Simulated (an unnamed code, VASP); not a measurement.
# Cross-check of GaAs between VASP and the unnamed code

One calculation is typed for both programs; each brings its own data sets and cutoff. How far apart do they land? The cell is taken from a series of VASP runs on this material, whose earlier steps may have relaxed, scaled or displaced it; both programs get it as it stands.

Calculated with the unnamed code; plane waves, with VASP 6.6.1 beside it; relaxation of cell and atoms at LDA and elastic constants at LDA.

### 1. The starting structure

It takes space group F-43m (No. 216, cubic). The conventional cell has a = 5.610 Å, b = 5.610 Å, c = 5.610 Å, α = 90.00°, β = 90.00°, γ = 90.00°. Nearest to As lie 4 Ga at 2.43 Å. Nearest to Ga lie 4 As at 2.43 Å. Farther neighbours are not listed.

### 2. VASP: relaxation of cell and atoms, LDA

The relaxed volume is the usual yardstick between codes: its relative difference is about their pressure difference at one cell divided by the bulk modulus.

Lines of VASP's logs that name or quote its potential files are left out.

INCAR

```
SYSTEM = GaAs
PREC = Accurate
ENCUT = 500
EDIFF = 1E-07
NELM = 100
ISMEAR = 0
SIGMA = 0.03
LREAL = .FALSE.
ALGO = Normal
GGA = CA
NBANDS = 15
LORBIT = 11
LWAVE = .FALSE.
LCHARG = .FALSE.
KPAR = 4
IBRION = 2
NSW = 50
ISIF = 3
EDIFFG = -0.002
```

POSCAR

```
GaAs
1.0
    0.0000000000      2.8051277464      2.8051277464
    2.8051277464      0.0000000000      2.8051277464
    2.8051277464      2.8051277464      0.0000000000
As Ga
1 1
Direct
    0.7500000000      0.7500000000      0.7500000000
    0.0000000000      0.0000000000      0.0000000000
```

KPOINTS

```
Automatic mesh
0
Gamma
6 6 6
0 0 0
```

The projector-augmented-wave data sets are As and Ga_d (LDA family, release 64).

On the command line:

```
> mpirun -np 4 vasp_std
```

Numbers of over 12 decimals in the logs are rounded to 6 here.

Log:

```text
[banner, memory and clock lines left out]
running    4 mpi-ranks, on    1 nodes
 distrk:  each k-point on    1 cores,    4 groups
 distr:  one band on    1 cores,    1 groups

 POSCAR found type information on POSCAR AsGa
 POSCAR found :  2 types and       2 ions
 LDA part: xc-table for (Slater(with rela. corr.)+CA(PZ))
 , standard interpolation
 POSCAR, INCAR and KPOINTS ok, starting setup
 FFT: planning ... GRIDC
 FFT: planning ... GRID_SOFT
 FFT: planning ... GRID
 WAVECAR not read
 entering main loop
       N       E                     dE             d eps       ncg     rms          rms(c)
DAV:   1     0.797225934577E+02    0.79723E+02   -0.88267E+03   480   0.159E+03
DAV:   2    -0.337948786410E+01   -0.83102E+02   -0.79497E+02   536   0.310E+02
DAV:   3    -0.975238076394E+01   -0.63729E+01   -0.63471E+01   571   0.688E+01
DAV:   4    -0.985392590814E+01   -0.10155E+00   -0.10151E+00   601   0.969E+00
DAV:   5    -0.985532066842E+01   -0.13948E-02   -0.13946E-02   571   0.997E-01    0.307E+00
DAV:   6    -0.966195091541E+01    0.19337E+00   -0.23350E-01   755   0.892E+00    0.180E+00
DAV:   7    -0.961824178655E+01    0.43709E-01   -0.68689E-02   681   0.204E+00    0.526E-01
DAV:   8    -0.961497367730E+01    0.32681E-02   -0.94224E-03   606   0.112E+00    0.109E-01
DAV:   9    -0.961494600959E+01    0.27668E-04   -0.72921E-04   614   0.348E-01    0.423E-02
DAV:  10    -0.961495190261E+01   -0.58930E-05   -0.42310E-05   727   0.713E-02    0.224E-02
DAV:  11    -0.961495704417E+01   -0.51416E-05   -0.70285E-06   564   0.421E-02    0.256E-03
DAV:  12    -0.961495692100E+01    0.12318E-06   -0.52015E-07   613   0.107E-02    0.198E-03
DAV:  13    -0.961495692256E+01   -0.15661E-08   -0.74625E-08   408   0.233E-03
   1 F= -.96149569E+01 E0= -.96149569E+01  d E =-.961496E+01
 curvature:   0.00 expect dE= 0.000E+00 dE for cont linesearch  0.000E+00
 trial: gam= 0.00000 g(F)=  0.238E-45 g(S)=  0.625E-07 ort = 0.000E+00 (trialstep = 0.100E+01)
 search vector abs. value=  0.626E-07
 reached required accuracy - stopping structural energy minimisation
```

Hardware: 4 MPI ranks of Intel Xeon 6975P-C (Granite Rapids), shared host.

From OUTCAR (step 2):

```text
ion  position               nearest neighbor table
   1  0.750  0.750  0.750-   2 2.43   2 2.43   2 2.43   2 2.43
   2  0.000  0.000  0.000-   1 2.43   1 2.43   1 2.43   1 2.43

  LATTYP: Found a face centered cubic cell.
 ALAT       =     5.6102554928

 Subroutine GETGRP returns: Found 24 space group operations
 (whereof 24 operations were pure point group operations)

The static configuration has the point symmetry T_d .

 Found     16 irreducible k-points:

   k-points           NKPTS =     16   k-points in BZ     NKDIM =     16   number of bands    NBANDS=     15

   dimension x,y,z NGX =    30 NGY =   30 NGZ =   30
   dimension x,y,z NGXF=    60 NGYF=   60 NGZF=   60

   ENCUT  =  500.0 eV  36.75 Ry    6.06 a.u.   7.23  7.23  7.23*2*pi/ulx,y,z

   NELECT =      18.0000    total number of electrons

 k-points in reciprocal lattice and weights: Automatic mesh
   0.00000000  0.00000000  0.00000000       0.005
   0.16666667  0.00000000  0.00000000       0.037
   0.33333333  0.00000000  0.00000000       0.037
   0.50000000  0.00000000  0.00000000       0.019
   0.16666667  0.16666667  0.00000000       0.028
   0.33333333  0.16666667  0.00000000       0.111
   0.50000000  0.16666667  0.00000000       0.111
  -0.33333333  0.16666667  0.00000000       0.111
  -0.16666667  0.16666667  0.00000000       0.056
[...]
-0.33333333  0.33333333  0.16666667       0.111
  -0.33333333  0.50000000  0.16666667       0.056

 average (electrostatic) potential at core
       1 -53.5636       2 -67.3340

 E-fermi :   4.1654

 k-point     1 :       0.0000    0.0000    0.0000
  band No.  band energies     occupation
    ...
      5     -10.8671      2.00000
      6      -8.8997      2.00000
      7       4.0343      2.00000
      8       4.0343      2.00000
      9       4.0343      2.00000
     10       4.5372      0.00000
     11       7.7057      0.00000
     12       7.7057      0.00000
     13       7.7057      0.00000
     14      11.4439      0.00000
    ...

 k-point     2 :       0.1667    0.0000    0.0000
  band No.  band energies     occupation
    ...
      5     -10.8673      2.00000
      6      -8.5689      2.00000
      7       1.2550      2.00000
      8       3.6361      2.00000
      9       3.6361      2.00000
     10       5.6306      0.00000
     11       8.2694      0.00000
     12       8.2694      0.00000
     13       8.6798      0.00000
     14      12.8396      0.00000
    ...

 k-point     3 :       0.3333    0.0000    0.0000
  band No.  band energies     occupation
    ...
      5     -10.8654      2.00000
      6      -7.7106      2.00000
      7      -1.4836      2.00000
      8       3.0716      2.00000
      9       3.0716      2.00000
     10       5.1792      0.00000
     11       8.6857      0.00000
     12       8.6857      0.00000
     13      11.2366      0.00000
     14      12.6535      0.00000
    ...

  Total       -0.0009294     -0.0009294     -0.0009294      0.0000000      0.0000000      0.0000000
  in kB       -0.0337314     -0.0337314     -0.0337314      0.0000000      0.0000000      0.0000000
  external PRESSURE =      -0.0337314 kB  Pullay stress =       0.0000000 kB

  energy-cutoff  :      500.00
  volume of cell :       44.15
      direct lattice vectors                 reciprocal lattice vectors
     0.000000000  2.805127746  2.805127746    -0.178245002  0.178245002  0.178245002
     2.805127746  0.000000000  2.805127746     0.178245002 -0.178245002  0.178245002
     2.805127746  2.805127746  0.000000000     0.178245002  0.178245002 -0.178245002

 POSITION                                       TOTAL-FORCE (eV/Angst)
 -----------------------------------------------------------------------------------
      4.20769      4.20769      4.20769        -0.000000     -0.000000     -0.000000
      0.00000      0.00000      0.00000         0.000000      0.000000      0.000000
 -----------------------------------------------------------------------------------
    total drift:                                0.000001      0.000001      0.000000

  FREE ENERGIE OF THE ION-ELECTRON SYSTEM (eV)
  ---------------------------------------------------
  free  energy   TOTEN  =        -9.6149569226 eV

  energy  without entropy=       -9.6149569226  energy(sigma->0) =       -9.61495692

 reached required accuracy - stopping structural energy minimisation

 total charge
# of ion       s       p       d       tot
------------------------------------------
    1        1.212   1.617   0.032   2.862
    2        0.890   0.832   9.998  11.720
--------------------------------------------------
tot          2.103   2.448  10.030  14.582

[... 3 further parts left out ...]
```

CONTCAR:

```
GaAs
   1.00000000000000
     0.0000000000000000    2.8051277464000002    2.8051277464000002
     2.8051277464000002    0.0000000000000000    2.8051277464000002
     2.8051277464000002    2.8051277464000002    0.0000000000000000
  As              Ga
     1     1
Direct
     0.7500000000000000    0.7500000000000000    0.7500000000000000
     0.0000000000000000    0.0000000000000000    0.0000000000000000
```

### 3. The unnamed code: relaxation of cell and atoms, LDA

The unnamed code runs on its default PAW (the set named soft_2) files.

The same cell, functional (in two slightly different forms), mesh and smearing now go to the unnamed code, which takes its cutoff from its data sets.

input.yaml

```yaml
crystal:
  lattice:
    - [0.0, 2.8051277464, 2.8051277464]
    - [2.8051277464, 0.0, 2.8051277464]
    - [2.8051277464, 2.8051277464, 0.0]
  atoms:
    - { symbol: As, position: [0.75, 0.75, 0.75] }
    - { symbol: Ga, position: [0.0, 0.0, 0.0] }
hamiltonian:
  xc: lda
  pseudopotentials: { kind: paw }
kpoints:
  mp_grid: { grid: [6, 6, 6] }
scf:
  occupations: { method: gaussian, width: 0.03 }
relax:
  f_tol: 0.01
  max_steps: 60
  cell: { stress_tol: 0.05 }
output:
  forces: true
  stress: true
```

On the command line:

```
> dft run input.yaml --threads 4 --pin off --max-ram 9216MiB --backend cpu --events-out ev --progress --plain --runs-dir out
```

Log:

```text
Engine: dft, aarch64-unknown-linux-gnu
Pseudopotentials: kind: paw
Pseudopotential: As, paw, valence charge 15, recommended cutoff 420 eV (normal), As.paw
Pseudopotential: Ga, paw, valence charge 13, recommended cutoff 420 eV (normal), Ga.paw
Functional definition: SPW92
  exchange = slater_x
  correlation = pw_c
Crystal: 2 atoms, lattice volume = 44.146 Å³
Basis set: ecut = 420 eV, 869 PW (Γ)
Bands: 18, of which v1, the nominal top of the filled ones, is band 14 counted from 1 (13 counted from 0)
Symmetry: 24 space group operations
Space group: F-43m (ITA 216), of the structure as read, at distance tolerance 3.5e-5 Å
k-points: 16 of 216 (time reversal used)
Non-local potential: As, projectors of the file, l = 0: 2, l = 1: 2, l = 2: 3, l = 3: 1
Non-local potential: Ga, projectors of the file, l = 0: 2, l = 1: 2, l = 2: 3, l = 3: 1
PAW form: soft (Blöchl's): semilocal exchange-correlation on the pseudo side does not see the compensation charge
PAW frozen core: As, regenerated for the run's functional, and the local potential with it (the file was generated under x = pbe(κ = 0.804, μ = 0.219515), c = pbe(β = 0.066725))
PAW frozen core: Ga, regenerated for the run's functional, and the local potential with it (the file was generated under x = pbe(κ = 0.804, μ = 0.219515), c = pbe(β = 0.066725))
PAW one-centre angular grid: As, 590 points (default); XC on 64 Gauss nodes
PAW one-centre angular grid: Ga, 590 points (default); XC on 64 Gauss nodes
Initial density: superposition of atomic densities (neutral atoms: chi_scale 0, normalization atom), corrected by the library's trained network
Initial wavefunctions: pseudopotential atomic-orbital guess
Functional: x = slater, c = lda
SCF iter   1: F=—  HF=-8481.272550 eV  |F-HF|=—  |Δ(HF+E_count)|=         —  Δρ=4.66e-3  dr2=5.61e-3  ethr=1.77e-3  ⟨swp⟩=5.9  Hψ=1338  notcnv=0
preconditioner: auto → none  [insulator: Δε(μ)=0.431 eV  Ē_g=15.577 eV  σ=0.030 eV  W_gap=1.00  n_scr=14 (ndim 8)  ℏωp=23.7 eV  f_vac=0.080  D(μ)=0.00/eV (n_scr^D=0)  ε∞_Penn≈3.3]
SCF iter   2: F=—  HF=-8481.270076 eV  |F-HF|=—  |Δ(HF+E_count)|=   2.47e-3  Δρ=2.33e-3  dr2=8.73e-4  ethr=2.00e-5  ⟨swp⟩=2.9  Hψ=680  notcnv=0
SCF iter   3: F=—  HF=-8481.270029 eV  |F-HF|=—  |Δ(HF+E_count)|=   4.63e-5  Δρ=6.01e-4  dr2=1.57e-4  ethr=3.12e-6  ⟨swp⟩=2.0  Hψ=424  notcnv=0
SCF iter   4: F=—  HF=-8481.269956 eV  |F-HF|=—  |Δ(HF+E_count)|=   7.31e-5  Δρ=2.29e-4  dr2=1.04e-5  ethr=5.60e-7  ⟨swp⟩=2.0  Hψ=430  notcnv=0
SCF iter   5: F=—  HF=-8481.269952 eV  |F-HF|=—  |Δ(HF+E_count)|=   4.31e-6  Δρ=1.50e-5  dr2=1.20e-7  ethr=3.70e-8  ⟨swp⟩=2.1  Hψ=382  notcnv=0
SCF iter   6: F=-8481.269952 eV  HF=-8481.269952 eV  |F-HF|=1.60e-9  |Δ(HF+E_count)|=   7.41e-9  Δρ=3.14e-6  dr2=2.25e-9  ethr=3.57e-10  ⟨swp⟩=4.0  Hψ=940  notcnv=0
SCF 1 converged in 6 iterations: F = -8481.269952 eV  dr2 = 2.25e-9
  greatest PAW one-centre occupation: 0.999 electrons in one spin orbital (limit 2), on the As atom at site 0 (counted from 0), in its partial waves of l = 2
relax step   1: F+E_penalty+E_count = -8481.26995204 eV  Δ(F+E_penalty+E_count) = +0.000e0 eV  max|allowed force component| = 1.122e-16 eV/Å  Δτ_max = 0.0000 Å  P = -0.319 GPa  Ω = 44.146 Å³  (6 SCF iters, dr2 threshold 1.00e-7 eV, accepted)
[...]
relax step   2: F+E_penalty+E_count = -8481.27016274 eV  Δ(F+E_penalty+E_count) = -2.107e-4 eV  max|allowed force component| = 3.426e-17 eV/Å  Δτ_max = 0.0000 Å  P = -0.062 GPa  Ω = 43.993 Å³  energy of the carried Pulay correction = +2.900e-5 eV  (3 SCF iters, dr2 threshold 2.00e-7 eV, accepted)
[...]
relax step   3: F+E_penalty+E_count = -8481.27017670 eV  Δ(F+E_penalty+E_count) = -1.397e-5 eV  max|allowed force component| = 3.426e-17 eV/Å  Δτ_max = 0.0000 Å  P = +0.001 GPa  Ω = 43.956 Å³  energy of the carried Pulay correction = +3.596e-5 eV  (4 SCF iters, dr2 threshold 9.54e-9 eV, accepted)
[...]
relax step   4: F+E_penalty+E_count = -8481.27011626 eV  Δ(F+E_penalty+E_count) = +6.044e-5 eV  max|allowed force component| = 4.120e-17 eV/Å  Δτ_max = 0.0000 Å  P = +0.001 GPa  Ω = 43.956 Å³  stress off target by 1.48e-3 GPa  SCF on the basis re-selected at this cell (its energy is not comparable with the rows above)  (5 SCF iters)
basis re-selected at this cell: Δ(F+E_penalty+E_count) = +6.044e-5 eV, ΔP = +0.001 GPa vs the last step (what re-selecting the basis moved, of the pressure what is left beyond the Pulay correction that the steps carried, after the strain that the cell walked since its last selection, with what the two solves' SCF thresholds leave and, on support functions, any second-order correction that the steps lacked; it is no m [...]
SCF converged after 5 iterations
Free energy (F): -8481.270116 eV
Harris-Foulkes:  -8481.270116 eV  (|F-HF|=0.00e0)
Internal energy: -8481.270116 eV  (E = F + TS)
E sigma→0 (E₀):  -8481.270116 eV
Fermi energy:    8.501422 eV
--- Per-component energies (eV) ---
  E_band       = -314.567831
  E_kinetic    = 221.028898
  E_local      = -3887.210262  (includes V_loc(G=0)·N_el)
  E_nonlocal   = -238.467278
  E_hartree    = 1958.230582
  E_xc         = -148.294306
  E_vxc        = -138.882607  (∫ρ·V_xc dr)
  E_paw        = -3666.829740  (= ΣΔE_a)
  E_vpaw       = -187.497636  (= ΣTr[D̂ρ^β])
  E_aug_tail   = -0.000107  (compensation charges beyond the density's cutoff)
  E_ewald      = -2723.531613
  E_core_change = 3.803710  (= ΣΔE_core)
  E_smearing   = -0.000000  (= −TS)
  E_closure    = -0.000000  (closes the sum)
  Σ components = -8481.270116   (vs F -8481.270116, Δ=0.00e0)
--- Forces (eV/Å), atoms counted from 1 ---
  atom   1  As     0.00000000     0.00000000    -0.00000000
  atom   2  Ga     0.00000000    -0.00000000     0.00000000
  max |Σ_I F_I| component: 7.95e-17 eV/Å
--- Stress (GPa, compression-positive) ---
        0.001478       0.000000       0.000000
        0.000000       0.001478       0.000000
        0.000000       0.000000       0.001478
  P = ⅓ Tr σ = 0.0015 GPa (0.015 kbar)
--- Relaxed structure (3 steps of the walk, 3 accepted, 1 SCFs on fresh bases) ---
  F+E_penalty+E_count = -8481.27011626 eV   max|allowed force component| = 4.120e-17 eV/Å   (the final SCF, on the basis selected at the relaxed cell)
  cell:  # Å, volume = 43.9560 Å³
    - [0, 2.801105, 2.801105]
    - [2.801105, 0, 2.801105]
    - [2.801105, 2.801105, 0]
  atoms:
    - { symbol: As, position: [0.750000, 0.750000, 0.750000] }
    - { symbol: Ga, position: [0, 0, 0] }
```

It took 1.2 s on 4 threads of Arm Neoverse V2, shared host; peak memory 0.32 GiB; 3.6 s of CPU time.

### 4. Differences

Known differences besides the potentials themselves: the two LDA forms differ slightly; both relaxations stop at a tolerance, which leaves soft axes loose, and VASP keeps its plane-wave basis; the data sets hold 28 valence electrons in the unnamed code (default PAW (the set named soft_2) files) and 18 in VASP; the cutoff is 420 eV in the unnamed code and 500 eV in VASP; VASP's log shows a relativistic correction to its local exchange, the unnamed code's none; the unnamed code adds a Pulay correction to the stress that steers its cell, VASP none. Total energies have different zeros and are not compared.

Both answers:

| quantity | unnamed code | VASP | difference |
| --- | --- | --- | --- |
| volume (Å³) | 43.96 | 44.15 | -0.43 % |
| edge a after relaxation, in the typed setting (Å) | 3.961 | 3.967 | -0.14 % |

The walks stopped with 0.00 GPa left in the unnamed code and 0.00 GPa in VASP; each walk ends within a tolerance, so the volume difference is uncertain by about these residues over the bulk modulus, most in soft cells.

(Continued in part 2 of 2.)

[Lines on the potential files, build, host, timing and source positions are cut from VASP's logs without a mark.]

[Logs are printed without paths, hosts, clocks, repeated set-up lines and the standing remarks that a program may print on its own settings, such as how far it seeks lower states.]

[Hosts, paths, dates, database ids (printed as entryN), source tags and the programs' standing remarks are cut or masked in the printed files.]
